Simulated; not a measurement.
Crystal: Cr2GeC.

```xyz
8
Lattice="2.9820 0.0000 0.0000 -1.4910 2.5825 0.0000 0.0000 0.0000 12.2174" Properties=species:S:1:pos:R:3 pbc="T T T"
Ge    0.0000    1.7217    9.1631
Ge    1.4910    0.8608    3.0544
Cr    1.4910    0.8608   11.1328
Cr    0.0000    1.7217    1.0846
Cr    0.0000    1.7217    5.0241
Cr    1.4910    0.8608    7.1933
C     0.0000    0.0000    0.0000
C     0.0000    0.0000    6.1087
```

The cell comes from a database or a generator and needn't be the stable form of this composition.

Base run:

* Program: an electronic-structure code
* Functional: LDA
* Potentials or basis: built-in PAW
* Cutoff: 420 eV
* Density cutoff: 1680 eV
* k mesh: 10 × 10 × 3
* Occupations: fermi-dirac, width 0.05 eV
* Spin: collinear spin, ferromagnetic start
* Starting moments: [0.0, 0.0, 3.0, 3.0, 3.0, 3.0, 0.0, 0.0] μB

Its results: band gap on the k mesh none (metal or under the smearing width); pressure -23.3 GPa; net moment 0.00 μB per cell; site moments Ge +0.01, -0.01; Cr -0.57, +0.57; C -0.00 μB; largest force 1.438 eV/Å.

The run is repeated on the same cell with these changes: functional from LDA to PBEsol. What comes out?

Band gap on the k mesh none (metal or under the smearing width); pressure -16.9 GPa; net moment 0.00 μB per cell; site moments Ge -0.02, +0.02; Cr +0.84, -0.84; C -0.00 μB; largest force 1.177 eV/Å.

PBEsol binds less tightly than LDA, so the same cell stands under more pressure.

Caveats: the PAW data sets come from PBE, with cores solved anew for the run's functional, which leaves a small shift of forces and pressure; forces of over 1 eV/Å show positions far from the minimum, so gaps and moduli don't describe the material at rest.

Not every run made on this cell is shown here.

Wall-clock times with 8 atoms in the input: PBEsol band structure, 1.7 min on 4 threads of Arm Neoverse V2; LDA band structure, 5.9 min on 4 threads of Intel Xeon at 2.5 GHz (Skylake/Cascade Lake). Launch command: `dft run input.yaml --threads 4 --pin off --max-ram 11264MiB --backend cpu --events-out ev --progress --plain --runs-dir out`. Each time covers all that its run computed. The hosts were shared with other jobs. The program was a development build.
